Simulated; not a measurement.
Relax this structure to zero stress and force, keeping its symmetry:

```cif
data_structure
_symmetry_space_group_name_H-M 'Pnnm'
_symmetry_Int_Tables_number 58
_cell_length_a 5.9575
_cell_length_b 6.6642
_cell_length_c 3.1755
_cell_angle_alpha 90.000
_cell_angle_beta 90.000
_cell_angle_gamma 90.000
_cell_volume 126.07
loop_
_atom_site_label
_atom_site_type_symbol
_atom_site_symmetry_multiplicity
_atom_site_Wyckoff_symbol
_atom_site_fract_x
_atom_site_fract_y
_atom_site_fract_z
_atom_site_occupancy
Sb1 Sb 4 g 0.18212 0.35733 0.00000 1
Ru1 Ru 2 a 0.00000 0.00000 0.00000 1
```

These are results of an electronic-structure code, DFT PBEsol, scalar-relativistic, plane waves, PAW, not measurements.

Cutoff 420 eV; k points 6×6×12 on the computed 6-atom cell (Γ-centred); Gaussian smearing, width 0.10 eV; no spin polarisation.

Question: What does it relax to?

Answer: The volume stays the same within 0.01 Å³/atom to 21.01 Å³/atom, and the energy changes by under 0.1 meV/atom. Final structure:
Space group Pnnm (No. 58). a = 5.957 Å, b = 6.664 Å, c = 3.176 Å, α = 90.00°, β = 90.00°, γ = 90.00°
| atom | site | symmetry | x | y | z |
| --- | --- | --- | --- | --- | --- |
| Sb | 4g | ..m | 0.1821 | 0.3573 | 0.0000 |
| Ru | 2a | ..2/m | 0.0000 | 0.0000 | 0.0000 |

A run of the PBEsol cell relaxation behind this (6 atoms in its input) took 1.9 min (wall time) on one thread of Arm Neoverse V2, with a peak memory of 0.77 GiB. The command was `dft run input.yaml --threads 1 --pin off --max-ram 2560MiB --backend cpu --events-out ev --progress --plain --runs-dir out`. The host was shared, and the program was a development build.
